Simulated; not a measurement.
# CaF2 (P4/mmm): settings compared, part 2 of 2

The steps go on from the part before.

### Step 10. Single point, LDA, 13.32 Å³/atom (volume scaled by 0.94)

The input, input.yaml:

```yaml
crystal:
  lattice:
    - [3.6730296244, 0.0, 0.0]
    - [0.0, 3.6730296244, 0.0]
    - [0.0, 0.0, 2.9611849705]
  atoms:
    - { symbol: Ca, position: [0.0, 0.0, 0.5] }
    - { symbol: F, position: [0.5, 0.0, 0.0] }
    - { symbol: F, position: [0.0, 0.5, 0.0] }
kpoints:
  mp_grid: { grid: [7, 7, 9] }
scf:
  occupations: { method: fermi_dirac, width: 0.05 }
hamiltonian:
  xc: lda
  pseudopotentials: { kind: all_electron, lapw: { basis_error: 0.002 } }
output:
  forces: true
  stress: true
  eigenvalues: true
```

Run with:

```console
$ dft run input.yaml --threads 2 --pin off --max-ram 8192MiB --backend cpu --events-out ev --progress --plain --runs-dir out
```

It took 5.3 s on 2 threads of Arm Neoverse V1, shared host; peak memory 0.31 GiB.

Results (log left out):

```yaml
Free_energy: -23884.5540 eV
Pressure: -3.8 GPa
Band_gap_on_the_k_mesh: 4.95 eV, indirect (least direct gap 5.53 eV)
```

Caveat: an odd mesh through Γ misses points on the zone boundary, where band edges often lie.

### Step 11. Single point, LDA, 13.60 Å³/atom (volume scaled by 0.96)

input.yaml, as its differences from that of step 10:

```diff
@@ -2,5 +2,5 @@
   lattice:
-    - [3.6730296244, 0.0, 0.0]
-    - [0.0, 3.6730296244, 0.0]
-    - [0.0, 0.0, 2.9611849705]
+    - [3.6988968825, 0.0, 0.0]
+    - [0.0, 3.6988968825, 0.0]
+    - [0.0, 0.0, 2.9820390729]
   atoms:
```

Run with:

```console
$ dft run input.yaml --threads 2 --pin off --max-ram 8192MiB --backend cpu --events-out ev --progress --plain --runs-dir out
```

It took 5.3 s on 2 threads of Arm Neoverse V1, shared host; peak memory 0.31 GiB.

The run converged. Its results:

```
Free energy            : -23884.5293 eV
Pressure               : -5.4 GPa
Band gap on the k mesh : 4.96 eV, indirect (least direct gap 5.53 eV)
```

Caveat: an odd mesh through Γ misses points on the zone boundary, where band edges often lie.

### Step 12. Single point, LDA, 13.88 Å³/atom (volume scaled by 0.98)

input.yaml, as its differences from that of step 11:

```diff
@@ -2,5 +2,5 @@
   lattice:
-    - [3.6988968825, 0.0, 0.0]
-    - [0.0, 3.6988968825, 0.0]
-    - [0.0, 0.0, 2.9820390729]
+    - [3.7244073223, 0.0, 0.0]
+    - [0.0, 3.7244073223, 0.0]
+    - [0.0, 0.0, 3.0026055095]
   atoms:
```

Potentials or basis: all-electron LAPW, scalar-relativistic.

Run with:

```console
$ dft run input.yaml --threads 2 --pin off --max-ram 8192MiB --backend cpu --events-out ev --progress --plain --runs-dir out
```

Run time: 5.3 s. Hardware: 2 threads of Arm Neoverse V1, shared host; peak memory 0.3 GiB.

It converged, with:

```
Free energy            : -23884.4966 eV
Pressure               : -6.9 GPa
Band gap on the k mesh : 4.96 eV, indirect (least direct gap 5.52 eV)
```

Caveat: an odd mesh through Γ misses points on the zone boundary, where band edges often lie.

### Step 13. Single point, LDA, 14.17 Å³/atom

input.yaml, as its differences from that of step 12:

```diff
@@ -2,5 +2,5 @@
   lattice:
-    - [3.7244073223, 0.0, 0.0]
-    - [0.0, 3.7244073223, 0.0]
-    - [0.0, 0.0, 3.0026055095]
+    - [3.749573, 0.0, 0.0]
+    - [0.0, 3.749573, 0.0]
+    - [0.0, 0.0, 3.022894]
   atoms:
```

Run with:

```console
$ dft run input.yaml --threads 2 --pin off --max-ram 8192MiB --backend cpu --events-out ev --progress --plain --runs-dir out
```

Wall time 5.4 s (2 threads of Arm Neoverse V1, shared host); peak memory 0.31 GiB.

Results (log left out):

| Property | Result |
| --- | --- |
| Free energy | -23884.4568 eV |
| Pressure | -8.1 GPa |
| Band gap on the k mesh | 4.96 eV, indirect (least direct gap 5.51 eV) |

Caveat: an odd mesh through Γ misses points on the zone boundary, where band edges often lie.

### Step 14. Single point, LDA, 14.45 Å³/atom (volume scaled by 1.02)

input.yaml, as its differences from that of step 13:

```diff
@@ -2,5 +2,5 @@
   lattice:
-    - [3.749573, 0.0, 0.0]
-    - [0.0, 3.749573, 0.0]
-    - [0.0, 0.0, 3.022894]
+    - [3.774405333, 0.0, 0.0]
+    - [0.0, 3.774405333, 0.0]
+    - [0.0, 0.0, 3.042913749]
   atoms:
```

Run with:

```console
$ dft run input.yaml --threads 2 --pin off --max-ram 8192MiB --backend cpu --events-out ev --progress --plain --runs-dir out
```

Wall time 5.3 s (2 threads of Arm Neoverse V1, shared host); peak memory 0.31 GiB.

It converged, with:

- Free energy: -23884.4107 eV
- Pressure: -9.2 GPa
- Band gap on the k mesh: 4.96 eV, indirect (least direct gap 5.50 eV)

Caveat: an odd mesh through Γ misses points on the zone boundary, where band edges often lie.

### Step 15. Single point, LDA, 14.73 Å³/atom (volume scaled by 1.04)

input.yaml, as its differences from that of step 14:

```diff
@@ -2,5 +2,5 @@
   lattice:
-    - [3.774405333, 0.0, 0.0]
-    - [0.0, 3.774405333, 0.0]
-    - [0.0, 0.0, 3.042913749]
+    - [3.7989151453, 0.0, 0.0]
+    - [0.0, 3.7989151453, 0.0]
+    - [0.0, 0.0, 3.0626734829]
   atoms:
```

Potentials or basis: all-electron LAPW, scalar-relativistic.

Run with:

```console
$ dft run input.yaml --threads 2 --pin off --max-ram 8192MiB --backend cpu --events-out ev --progress --plain --runs-dir out
```

Wall time 5.3 s (2 threads of Arm Neoverse V1, shared host); peak memory 0.3 GiB.

It converged, with:

```yaml
Free_energy: -23884.3591 eV
Pressure: -10.2 GPa
Band_gap_on_the_k_mesh: 4.96 eV, indirect (least direct gap 5.48 eV)
```

Caveat: an odd mesh through Γ misses points on the zone boundary, where band edges often lie.

### Step 16. Single point, LDA, 15.02 Å³/atom (volume scaled by 1.06)

input.yaml, as its differences from that of step 15:

```diff
@@ -2,5 +2,5 @@
   lattice:
-    - [3.7989151453, 0.0, 0.0]
-    - [0.0, 3.7989151453, 0.0]
-    - [0.0, 0.0, 3.0626734829]
+    - [3.8231127094, 0.0, 0.0]
+    - [0.0, 3.8231127094, 0.0]
+    - [0.0, 0.0, 3.0821814832]
   atoms:
```

Run with:

```console
$ dft run input.yaml --threads 2 --pin off --max-ram 8192MiB --backend cpu --events-out ev --progress --plain --runs-dir out
```

Run time: 5.3 s. Hardware: 2 threads of Arm Neoverse V1, shared host; peak memory 0.3 GiB.

It converged, with:

```
Free energy            : -23884.3026 eV
Pressure               : -11.1 GPa
Band gap on the k mesh : 4.95 eV, indirect (least direct gap 5.47 eV)
```

Caveat: an odd mesh through Γ misses points on the zone boundary, where band edges often lie.

### Step 17. Equation of state, LDA

Potentials or basis: all-electron LAPW, scalar-relativistic.

No new run: the results of the series are fitted here.

What came out:

| Property | Result |
| --- | --- |
| Equilibrium volume | 12.76 Å³/atom (rough: see the caveat) |
| Bulk modulus at fixed shape and positions | 99 GPa (rough) |

Energy against volume, from the lowest point:
| volume (Å³/atom) | energy (meV/atom) |
| --- | --- |
| 13.317 | 0.00 |
| 13.600 | 8.23 |
| 13.883 | 19.14 |
| 14.167 | 32.42 |
| 14.450 | 47.78 |
| 14.733 | 64.98 |
| 15.017 | 83.80 |

Caveat: the minimum lies near or beyond the end of the volumes run; the cell was scaled at fixed shape and fractional positions, which overstates the stiffness of a crystal with free parameters, most of all of layers and chains.
